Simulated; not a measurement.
CeO: equation of state with PBE

The system is CeO.

```
Ce O
1.0
     0.00000    2.48314    2.48314
     2.48314    0.00000    2.48314
     2.48314    2.48314    0.00000
Ce O
1 1
Cartesian
  0.0000 0.0000 0.0000
  2.4831 2.4831 2.4831
```

The cell comes from a database or a generator and needn't be the stable form of this composition.

```
Program             : unnamed code
Task                : equation of state
Functional          : PBE
Potentials or basis : built-in PAW
Cutoff              : 420 eV
Density cutoff      : 1680 eV
k mesh              : 9 × 9 × 9
Occupations         : fermi-dirac, width 0.05 eV
Spin                : collinear spin, ferromagnetic start
Starting moments    : [1.0, 0.0] μB
```

The equilibrium volume is 15.51 Å³/atom and the bulk modulus is 145 GPa. The pressure derivative of the bulk modulus is 4.6.

Energy against volume, from the lowest point:
| volume (Å³/atom) | energy (meV/atom) |
| --- | --- |
| 14.392 | 41.31 |
| 14.699 | 20.72 |
| 15.005 | 7.48 |
| 15.311 | 0.81 |
| 15.617 | 0.00 |
| 15.923 | 4.48 |
| 16.230 | 13.67 |

All runs of the series together: 35 s on 2 threads of Arm Neoverse N1, on a shared host.

Caveat: without U or exact exchange the f levels are misplaced, which can close gaps and shift moments and volumes. The state reached can hang on the start; a lower one may exist.
